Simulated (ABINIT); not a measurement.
YN in ABINIT: convergence with nband

Input of the first run (nband 9); the others differ in this setting and in those tied to it:

File run.abi:

```
# Pseudopotentials
pp_dirpath "./"
pseudos "Y.GGA_PBE-JTH.xml, N.GGA_PBE-JTH.xml"

# Structure
acell 3*1.0 Angstrom
rprim
     0.0000000000     2.4385000000     2.4385000000
     2.4385000000     0.0000000000     2.4385000000
     2.4385000000     2.4385000000     0.0000000000
ntypat 2
znucl 39 7
natom 2
typat 1 2
xred
     0.0000000000     0.0000000000     0.0000000000
     0.5000000000     0.5000000000     0.5000000000

# Plane-wave basis
ecut 707.496042 eV
pawecutdg 48.0
pawxcdev 0

# k points
kptopt 1
ngkpt 9 9 9
nshiftk 1
shiftk 0.0 0.0 0.0

# Exchange and correlation
ixc 11

# Bands and occupations
nband 9
occopt 4
tsmear 0.05 eV

# SCF cycle
nstep 100
tolvrs 1.0e-9

# Output
iomode 3
prtwf 0
prtden 0
prteig 0
prtebands 0
enunit 2
```

Potentials or basis: JTH PAW PBE v2.0.

The run is started by

```sh
$ abinit run.abi > log 2>&1
```

Hardware: 1 thread of Arm Neoverse V2, on a shared host.

```tsv
nband	energy less the tightest run (meV/atom)	SCF cycles	CPU time (s)	peak memory (GiB)
9	0.00	11	13	0.11
10	0.00	13	16	0.11
11	0.00	13	18	0.11
12	0.00	12	18	0.12
13	0.00	13	20	0.12
16	0.00	12	23	0.12
22	0.00	12	30	0.12
```

Against the tightest run, the energy stays within 1 meV/atom from 9 on. The tightest run that finished is the yardstick and may itself not be fully converged.
